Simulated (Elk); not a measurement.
Runs of Elk 11.2.3 (patched build) on MnO. Symmetry: Fm-3m, No. 225, cubic system. Conventional cell: a = 4.448 Å, b = 4.448 Å, c = 4.448 Å, α = 90.00°, β = 90.00°, γ = 90.00°. Mn (site symmetry m-3m) has 6 O at 2.22 Å as nearest neighbours. Around O (site symmetry m-3m) lie 6 Mn at 2.22 Å. The cell is a database's computed one.

```tsv
task	level	potentials or basis	band path	tasks	gmaxvr	lmaxapw	epspot	rgkmax	gap on the mesh (eV)	moment (μB)
band structure	PBE	APW+lo	G-X-W-K-G-L-U-W-L-K	[0, 21]	14	9	1e-06	8	-	(a)
single point	PBEsol	APW+lo converged	-	[0, 33, 43, 53, 73]	20	10	1e-06	10	none	4.76
band structure	PBEsol	APW+lo	G-X-W-K-G-L-U-W-L-K	[0, 21]	14	9	1e-06	8	-	4.76
band structure	TB-mBJ	APW+lo	G-X-W-K-G-L-U-W-L-K	[0, 21]	14	9	-	8	0.98	5.00
band structure	LDA	APW+lo	G-X-W-K-G-L-U-W-L-K	[0, 21]	14	9	1e-06	8	-	(b)
```

Alike in all rows: spin collinear, ferromagnetic start; cell as given; k mesh 10 × 10 × 10; smearing fermi-dirac 0.05 eV.

Problem. Estimate the missing entries.

Solution. (a) 4.79; (b) 4.60.

Caveats: no other magnetic states were tried; a cell with one magnetic atom can't hold antiferromagnetic order, which such compounds often take; semilocal functionals often make such compounds metallic where correlation or magnetic order opens a gap, which also shifts bond lengths (some runs); this is a model potential without an energy functional, so only levels have meaning (some runs); the moments came out against the seed fields (some runs); their overall sign has no meaning (some runs).

A gap of «none» marks a metal or a gap under the smearing width.

Wall times with 2 atoms in the input: PBE band structure, 52 s; PBEsol band structure, 57 s; LDA band structure, 61 s; PBEsol single point, 2.9 min; TB-mBJ band structure, 4.6 min. They ran on 4 threads of Arm Neoverse V1 or Intel Xeon Platinum 8259CL (Skylake/Cascade Lake). Launch command: `OMP_NUM_THREADS=4 elk`. The times give a sense of scale, and aren't a controlled comparison. The hosts were shared with other jobs, which can slow a run.
